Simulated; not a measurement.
**Gd2O3: band structure with PBE**

Crystal: Gd2O3.

```
Gd O
1.0
     3.72853    0.00000    0.00000
    -1.86426    3.22900    0.00000
     0.00000    0.00000    5.89413
Gd O
2 3
Cartesian
  0.0000 2.1527 1.4610
  1.8643 1.0763 4.4331
  0.0000 2.1527 3.8058
  1.8643 1.0763 2.0884
  0.0000 0.0000 0.0000
```

The cell comes from a database or a generator and needn't be the stable form of this composition.

```
Program                             : unnamed code
Task                                : band structure
Functional                          : PBE
Potentials or basis                 : built-in PAW
Cutoff                              : 420 eV (not typed: the program's choice for these potentials)
k mesh                              : 8 × 8 × 5
Occupations                         : fermi-dirac, width 0.05 eV
Spin                                : collinear spin, ferromagnetic start
Starting moments                    : [7.0, 7.0, 0.0, 0.0, 0.0] μB
Path                                : [["G", "M", "K", "G", "A", "L", "H", "A"], ["L", "M"], ["K", "H"]]
Points for each segment of the path : 14
```

The pressure is 2.4 GPa, the largest force is 0.010 eV/Å and the band gap on the k mesh is 2.96 eV, direct. The band gap along the path is 2.96 eV, direct and the net moment is 14.00 μB per cell. The absolute moment is 14.00 μB per cell and the site moments are Gd +6.77; O +0.01 μB.

Forces in eV/Å, atoms in the order of the input:
```
Gd   0.000  0.000 -0.010
Gd   0.000  0.000  0.010
O    0.000  0.000  0.008
O    0.000  0.000 -0.008
O    0.000  0.000  0.000
```

Stress tensor (GPa, compression positive):
```
2.32 0.00 0.00
0.00 2.32 0.00
0.00 0.00 2.56
```

Levels at the corners of the path, in eV from the valence-band top:
Spin up:
| point | band 32 | band 33 | band 34 | band 35 | band 36 | band 37 |
| --- | --- | --- | --- | --- | --- | --- |
| Γ | -0.30 | -0.30 | 0.00 | 4.05 | 4.59 | 4.59 |
| M | -0.72 | -0.71 | -0.28 | 3.99 | 5.53 | 5.86 |
| K | -0.66 | -0.66 | -0.66 | 3.74 | 5.43 | 5.43 |
| Γ | -0.30 | -0.30 | 0.00 | 4.05 | 4.59 | 4.59 |
| A | -0.65 | -0.29 | -0.29 | 5.19 | 5.20 | 5.20 |
| L | -0.69 | -0.62 | -0.43 | 5.09 | 5.11 | 6.54 |
| H | -0.66 | -0.66 | -0.66 | 4.56 | 5.00 | 6.37 |
| A | -0.65 | -0.29 | -0.29 | 5.19 | 5.20 | 5.20 |
| L | -0.69 | -0.62 | -0.43 | 5.09 | 5.11 | 6.54 |
| M | -0.72 | -0.71 | -0.28 | 3.99 | 5.53 | 5.86 |
| K | -0.66 | -0.66 | -0.66 | 3.74 | 5.43 | 5.43 |
| H | -0.66 | -0.66 | -0.66 | 4.56 | 5.00 | 6.37 |
Spin down:
| point | band 17 | band 18 | band 19 | band 20 | band 21 | band 22 | band 23 | band 24 |
| --- | --- | --- | --- | --- | --- | --- | --- | --- |
| Γ | -2.45 | -0.88 | -0.88 | -0.46 | 2.96 | 3.15 | 3.15 | 3.30 |
| M | -1.29 | -1.26 | -1.17 | -0.80 | 3.00 | 3.06 | 3.15 | 3.21 |
| K | -1.45 | -1.30 | -1.30 | -0.77 | 3.04 | 3.07 | 3.15 | 3.15 |
| Γ | -2.45 | -0.88 | -0.88 | -0.46 | 2.96 | 3.15 | 3.15 | 3.30 |
| A | -1.57 | -1.41 | -0.87 | -0.87 | 3.00 | 3.16 | 3.16 | 3.23 |
| L | -1.65 | -1.23 | -1.05 | -0.61 | 3.04 | 3.08 | 3.13 | 3.20 |
| H | -1.47 | -0.98 | -0.98 | -0.80 | 3.06 | 3.13 | 3.13 | 3.18 |
| A | -1.57 | -1.41 | -0.87 | -0.87 | 3.00 | 3.16 | 3.16 | 3.23 |
| L | -1.65 | -1.23 | -1.05 | -0.61 | 3.04 | 3.08 | 3.13 | 3.20 |
| M | -1.29 | -1.26 | -1.17 | -0.80 | 3.00 | 3.06 | 3.15 | 3.21 |
| K | -1.45 | -1.30 | -1.30 | -0.77 | 3.04 | 3.07 | 3.15 | 3.15 |
| H | -1.47 | -0.98 | -0.98 | -0.80 | 3.06 | 3.13 | 3.13 | 3.18 |

Wall time 24 s on 2 threads of Intel(R) Xeon(R) Processor @ 2.70GHz, on a shared host, peak memory 0.58 GiB.

Caveat: the pressure holds a Pulay correction of +0.5 GPa for the finite cutoff; spin-orbit coupling is left out, which moves the levels of the heavy elements; without U or exact exchange the f levels are misplaced, which can shift volumes. As with any semilocal functional, this PBE gap is likely too small.
